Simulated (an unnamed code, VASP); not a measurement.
# One calculation of HBr, two programs

```
H Br
1.0
     3.21300   -2.85600    0.00000
     3.21300    2.85600    0.00000
     0.00000    0.00000    5.61400
H Br
2 2
Direct
  0.92500 0.07500 0.82100
  0.07500 0.92500 0.32100
  0.75000 0.25000 0.00000
  0.25000 0.75000 0.50000
```

Change from the starting cell: strain +0.050 along x and y, +0.000 along z, atoms carried along.

Alike in both runs: task single point; functional PBEsol; k mesh 6 × 6 × 4; occupations gaussian, width 0.05 eV; no spin polarisation.

|  | VASP | unnamed code |
| --- | --- | --- |
| version | VASP 6.6.1 | unnamed code |
| potentials or method | VASP PAW PBE potentials, release 64 (H, Br) | scalar-relativistic, plane waves, PAW |
| plane-wave cutoff (eV) | 520 | 420 |
| valence electrons in the cell | 16 | 16 |

The unnamed code gave:

- gap on the k mesh at the Fermi level (eV): 4.57
- least direct gap on the mesh (eV): 4.57
- pressure (GPa): 0.8
- largest component of the traceless stress (GPa): 0.80
- rms of the force components (eV/Å): 0.477

Task: Which values does VASP return?

Result: gap on the k mesh at the Fermi level (eV): 4.57; least direct gap on the mesh (eV): 4.57; pressure (GPa): 0.8; largest component of the traceless stress (GPa): 0.84; rms of the force components (eV/Å): 0.492.

Atom by atom the forces differ by 0.015 eV/Å (rms over components).

Caveats: the PAW data sets were made with another functional, which shifts forces and pressure a little (VASP). A k mesh can miss the band edges.

How long it took:

|  | VASP | unnamed code |
| --- | --- | --- |
| wall time | not given | 3.6 s |
| run on | 1 core | 1 thread |
| processor | Intel Xeon Platinum 8488C (Sapphire Rapids) | not recorded |
| launch command | `mpirun -np 1 vasp_std > vasp.out` | `dft run input.yaml --threads 1 --pin off --max-ram 1228MiB --backend cpu --events-out ev --progress --plain --runs-dir out` |

Each run was timed once on a host shared with other jobs, which can slow it. A run may also have computed things that aren't shown. The unnamed code was a development build. These times show the scale of the cost.
